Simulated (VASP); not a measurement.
# TePd (P6_3/mmc) in VASP: a series of runs

One crystal, TePd, is run at these levels: PBE+TS, RPBE+ULG, PBE+TS-HI; tasks: electric field gradients, band structure, density of states.

All numbers are computed with VASP 6.6.1; they aren't measurements. Logs are shortened: lines on timing, memory, paths and dates and some standing lists are left out, and cuts for length are marked.

## 1. The crystal as given

The structure is hexagonal, space group P6_3/mmc (No. 194). The conventional cell has a = 4.152 Å, b = 4.152 Å, c = 5.672 Å, α = 90.00°, β = 90.00°, γ = 120.00°. Around Te (site symmetry -6m2) lie 6 Pd at 2.79 Å. Pd (site symmetry -3m) has 6 Te at 2.79 Å and 2 Pd at 2.84 Å as nearest neighbours.

## 2. Electric field gradients, PBE+TS

File INCAR:

```
SYSTEM = TePd
  PREC = Normal
  ENCUT = 550
  EDIFF = 1E-8
  ISMEAR = 0
  SIGMA = 0.05
  LREAL = .FALSE.
  LASPH = .TRUE.
  NELM = 60
  ALGO = Normal
  ISIF = 2
  LWAVE = .FALSE.
  LCHARG = .FALSE.
  GGA = PE
  IVDW = 2
  LEFG = .TRUE.
  NELECT = 32.1
```

File KPOINTS:

```
regular mesh
0
Monkhorst
  7 7 5
  0 0 0
```

File POSCAR:

```
TePd
1.0
    4.1521000000      0.0000000000      0.0000000000
   -2.0760500000      3.5958240791      0.0000000000
    0.0000000000      0.0000000000      5.6719000000
Te Pd
2 2
Direct
    0.6666666667      0.3333333333      0.7500000000
    0.3333333333      0.6666666667      0.2500000000
    0.0000000000      0.0000000000      0.5000000000
    0.0000000000      0.0000000000      0.0000000000
```

Potentials or basis: VASP PAW PBE potentials, release 64 (Te_GW, Pd_GW).

The run is started by

```bash
$ cat potpaw_PBE.64/Te_GW/POTCAR potpaw_PBE.64/Pd_GW/POTCAR > POTCAR
$ mpirun -np 1 vasp_std > vasp.out
```

OUTCAR:

```text
SYSTEM = TePd
   PREC = Normal
   ENCUT = 550
   EDIFF = 1E-8
   ISMEAR = 0
   LREAL = .FALSE.
   LASPH = .TRUE.
   NELM = 60
   ISIF = 2
   GGA = PE
   IVDW = 2
   NELECT = 32.1
  IVDW =   2

 ion  position               nearest neighbor table
   1  0.667  0.333  0.750-   3 2.79   4 2.79   3 2.79   4 2.79   3 2.79   4 2.79
   2  0.333  0.667  0.250-   3 2.79   4 2.79   3 2.79   4 2.79   3 2.79   4 2.79
   3  0.000  0.000  0.500-   1 2.79   2 2.79   1 2.79   2 2.79   1 2.79   2 2.79   4 2.84   4 2.84

   4  0.000  0.000  0.000-   1 2.79   2 2.79   1 2.79   2 2.79   1 2.79   2 2.79   3 2.84   3 2.84

  LATTYP: Found a hexagonal cell.
 ALAT       =     4.1521000000
 C/A-ratio  =     1.3660316466

  Lattice vectors:

 A1 = (   4.1521000000,   0.0000000000,   0.0000000000)
 A2 = (  -2.0760500000,   3.5958240791,   0.0000000000)
 A3 = (   0.0000000000,   0.0000000000,   5.6719000000)

Analysis of symmetry for initial positions (statically):
=====================================================================
 Subroutine PRICEL returns:
 Original cell was already a primitive cell.

 Routine SETGRP: Setting up the symmetry group for a
 hexagonal supercell.

 Subroutine GETGRP returns: Found 24 space group operations
 (whereof 12 operations were pure point group operations)
 out of a pool of 24 trial point group operations.

The static configuration has the point symmetry D_3d.
 The point group associated with its full space group is D_6h.

Analysis of symmetry for dynamics (positions and initial velocities):
=====================================================================
 Subroutine PRICEL returns:
 Original cell was already a primitive cell.

 Routine SETGRP: Setting up the symmetry group for a
 hexagonal supercell.

 Subroutine GETGRP returns: Found 24 space group operations
 (whereof 12 operations were pure point group operations)
 out of a pool of 24 trial point group operations.

The dynamic configuration has the point symmetry D_3d.
 The point group associated with its full space group is D_6h.

 Subroutine INISYM returns: Found 24 space group operations
 (whereof 12 operations are pure point group operations),
 and found     1 'primitive' translations

[... 151 lines left out ...]
 Fermi energy:         8.5761185426

 k-point     1 :       0.0000    0.0000    0.0000
  band No.  band energies     occupation
      1      -5.0235      2.00000
      2      -2.6492      2.00000
      3       1.9353      2.00000
      4       3.0195      2.00000
      5       3.0195      2.00000
      6       3.9712      2.00000
[... 541 lines left out ...]
     19      13.4068      0.00000
     20      13.5216      0.00000

------------------------ aborting loop because EDIFF is reached ----------------------------------------

  Hirshfeld charges:
            ion         q(e)
   ------------------------------
      1     Te       0.01400214
      2     Te       0.01400214
      3     Pd      -0.06400214
      4     Pd      -0.06400214

  Tkatchenko/Scheffler method for vdW energy calculation

  Number of pair interactions contributing to vdW energy:   61780

  Edisp (eV):   -0.99099

  FORCE on cell =-STRESS in cart. coord.  units (eV):
  Direction    XX          YY          ZZ          XY          YZ          ZX
  --------------------------------------------------------------------------------------
  -------------------------------------------------------------------------------------
  Total       2.73744     2.73744     2.30499    -0.00000     0.00000     0.00000
  in kB      51.79168    51.79168    43.60991    -0.00000     0.00000     0.00000
  external pressure =       49.06 kB  Pullay stress =        0.00 kB

 VOLUME and BASIS-vectors are now :
 -----------------------------------------------------------------------------
  energy-cutoff  :      550.00
  volume of cell :       84.68
      direct lattice vectors                 reciprocal lattice vectors
     4.152100000  0.000000000  0.000000000     0.240841984  0.139050184  0.000000000
    -2.076050000  3.595824079  0.000000000     0.000000000  0.278100368  0.000000000
     0.000000000  0.000000000  5.671900000     0.000000000  0.000000000  0.176307763

 POSITION                                       TOTAL-FORCE (eV/Angst)
 -----------------------------------------------------------------------------------
      2.07605      1.19861      4.25392        -0.000000      0.000000      0.000000
     -0.00000      2.39722      1.41797         0.000000     -0.000000      0.000000
      0.00000      0.00000      2.83595        -0.000000     -0.000000      0.000000
      0.00000      0.00000      0.00000        -0.000000     -0.000000      0.000000
 -----------------------------------------------------------------------------------
    total drift:                               -0.000000      0.000000     -0.000000

  FREE ENERGIE OF THE ION-ELECTRON SYSTEM (eV)
  ---------------------------------------------------
  free  energy   TOTEN  =       -18.2997780044 eV

  energy  without entropy=      -18.2942530514  energy(sigma->0) =      -18.29701553

 Electric field gradients (V/A^2)
---------------------------------------------------------------------
 ion       V_xx      V_yy      V_zz      V_xy      V_xz      V_yz
---------------------------------------------------------------------
   1      13.265    13.265   -26.530    -0.000    -0.000    -0.000
   2      13.265    13.265   -26.530    -0.000    -0.000    -0.000
   3      11.999    11.999   -23.998    -0.000     0.000     0.000
   4      11.999    11.999   -23.998    -0.000     0.000     0.000
---------------------------------------------------------------------

 Electric field gradients after diagonalization (V/A^2)
 (convention: |V_zz| > |V_xx| > |V_yy|)
----------------------------------------------------------------------
 ion       V_xx      V_yy      V_zz     asymmetry (V_yy - V_xx)/ V_zz
----------------------------------------------------------------------
   1      13.266    13.265   -26.530       0.000
   2      13.266    13.265   -26.530       0.000
   3      12.000    11.999   -23.998       0.000
   4      12.000    11.999   -23.998       0.000
----------------------------------------------------------------------

           NMR quadrupolar parameters

 Cq : quadrupolar parameter    Cq=e*Q*V_zz/h
 eta: asymmetry parameters     (V_yy - V_xx)/ V_zz
 Q  : nuclear electric quadrupole moment in mb (millibarn)
----------------------------------------------------------------------
 ion       Cq(MHz)       eta       Q (mb)
----------------------------------------------------------------------
   1      -0.064       0.000       1.000
   2      -0.064       0.000       1.000
   3      -0.058       0.000       1.000
   4      -0.058       0.000       1.000
----------------------------------------------------------------------
```

stdout:

```text
POSCAR found type information on POSCAR TePd
 POSCAR found :  2 types and       4 ions
 scaLAPACK will be used
 LDA part: xc-table for (Slater+PW92), standard interpolation
 POSCAR, INCAR and KPOINTS ok, starting setup
 FFT: planning ... GRIDC
 FFT: planning ... GRID_SOFT
 FFT: planning ... GRID
 WAVECAR not read
 entering main loop
 the old and the new charge density differ
 old charge density:    32.00000 new   32.10000
    0.874E+00
 augmentation electrons   32.8577327467929
 total        electrons   32.8577327467929
 augmentation electrons   2559.80225944883
 total        electrons   2559.80225944883
 augmentation electrons   6.96501086118444
 soft         electrons   25.9927217948707
 total        electrons   32.9577326560551
 translations:           2           2           1
ion   1

ion   2

ion   3

ion   4
```

Wall time 48 s (1 thread of Intel Xeon Platinum 8259CL at 2.50GHz (Skylake/Cascade Lake), shared host); peak memory 0.2 GiB.

These settings aren't checked as converged (typed here: PREC = Normal; shifted = yes; NELECT = 32.1): the numbers below hold their error.

What came out:

| Property | Result |
| --- | --- |
| Free energy | -18.2998 eV |
| Hirshfeld charges | Te +0.01; Pd -0.06 e |
| Dispersion energy per atom | -0.248 eV |

Caveat: the cell is charged against a uniform background, so pressure and absolute levels hang on convention; atom-pairwise D2, TS and ULG terms overbind metals; pairwise dispersion overbinds metals, which lowers pressure and volume.

[end of part 1 of 2]
